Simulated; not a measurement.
# YHg (Pm-3m)

Computed with DFT PBE, scalar-relativistic, plane waves, PAW.

Settings: cutoff 420 eV, Γ-centred mesh 12×12×12 on the computed 2-atom cell, Gaussian smearing of 0.10 eV; no spin polarisation.

The structure is relaxed at this level of theory with its symmetry kept. Whether it is the stable form of this composition wasn't checked.

```
Y Hg
1.0
     3.72741    0.00000    0.00000
     0.00000    3.72741    0.00000
     0.00000    0.00000    3.72741
Y Hg
1 1
Direct
  0.50000 0.50000 0.50000
  0.00000 0.00000 0.00000
```

| Item | Value |
| --- | --- |
| Space group | Pm-3m (No. 221) |
| Volume per atom | 25.89 Å³ |
| Formation energy from the elements' standard states (Br, Hg as crystals; uncorrected) | -0.531 eV/atom |
| Kohn–Sham band gap | none (metal) |
| Density of states at the Fermi level | 2.11 states/eV per cell |
| Löwdin character within 0.5 eV of the Fermi level | Y 4d 79 %, unprojected 15 % |
| Bulk modulus | 65 GPa |
| Its pressure derivative | 4.5 |
| Bader charges (e) | Y (1 in the cell) 1.52, Hg (1 in the cell) -1.52 |

Spin-orbit coupling is left out, which matters for the bands of heavy elements.

Time and hardware: 11 of the runs behind this took 3.2 to 21 s of wall time each (median 4.4 s), on one thread of Intel Xeon 6975P-C (Granite Rapids), where recorded. Of these: PBE single point (8 runs), 3.2 to 21 s each; PBE cell relaxation, 12 s. The times give a sense of scale, and aren't a controlled comparison. Some hosts were shared, and the program was a development build.
